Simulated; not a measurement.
The calculation used DFT PBE, scalar-relativistic, plane waves, PAW. All cells share a 420 eV cutoff and Γ-centred k meshes spaced at most about 0.3 Å⁻¹ (about 0.25 or finer for metals, 2π included). Spin is collinear.

Temperature and zero-point effects are left out.

Compare these two cells of Fe2As, each relaxed at this level.

A. (parallel moments up to 1.7 μB)

```yaml
crystal:
  lattice:
    - [3.67146, 0.00000, 0.00000]
    - [0.00000, 3.67146, 0.00000]
    - [0.00000, 0.00000, 5.77693]
  atoms:
    - { symbol: Fe, position: [0.00000, 0.00000, 0.00000] }
    - { symbol: Fe, position: [0.50000, 0.50000, 0.00000] }
    - { symbol: Fe, position: [0.00000, 0.50000, 0.31452] }
    - { symbol: Fe, position: [0.50000, 0.00000, 0.68548] }
    - { symbol: As, position: [0.00000, 0.50000, 0.73458] }
    - { symbol: As, position: [0.50000, 0.00000, 0.26542] }
```

B. (parallel moments up to 2.3 μB)

```yaml
crystal:
  lattice:
    - [2.96822, 0.00000, 0.00000]
    - [0.00000, 2.96822, 0.00000]
    - [0.00000, 0.00000, 9.95941]
  atoms:
    - { symbol: Fe, position: [0.50000, 0.00000, 0.79396] }
    - { symbol: Fe, position: [0.00000, 0.50000, 0.20604] }
    - { symbol: Fe, position: [0.50000, 0.00000, 0.07049] }
    - { symbol: Fe, position: [0.00000, 0.50000, 0.92951] }
    - { symbol: As, position: [0.50000, 0.00000, 0.34021] }
    - { symbol: As, position: [0.00000, 0.50000, 0.65979] }
```

Problem. Which form is favoured at zero pressure, and by what margin per atom?

Solution. A is lower, by 28 meV/atom. A has the Cu2Sb type, space group P4/nmm (No. 129), 13.0 Å³/atom and no gap on its mesh; B has space group P4/nmm (No. 129), 14.6 Å³/atom and no gap. Counting As atoms around Fe (those within 1.25 times the shortest such distance or 1.15 times the sum of covalent radii; a slash parts the counts of unlike sites), A has Fe 4/5 and B has Fe 1/4. Origin: A, reached from a cell as deposited in COD, among other starts; B, invented.

The k mesh leaves some 4 meV/atom of noise in the energy of each metallic cell. No dispersion correction is applied, so the spacing and binding between layers, chains or molecules are poorly described (P4/nmm at 14.6 Å³/atom), and this can change margins and order among such cells. The magnetic state reached may not be the lowest. Cells relaxed within their symmetry can be saddle points. Some candidate types were left out of the draw beforehand, so a known form may be missing.
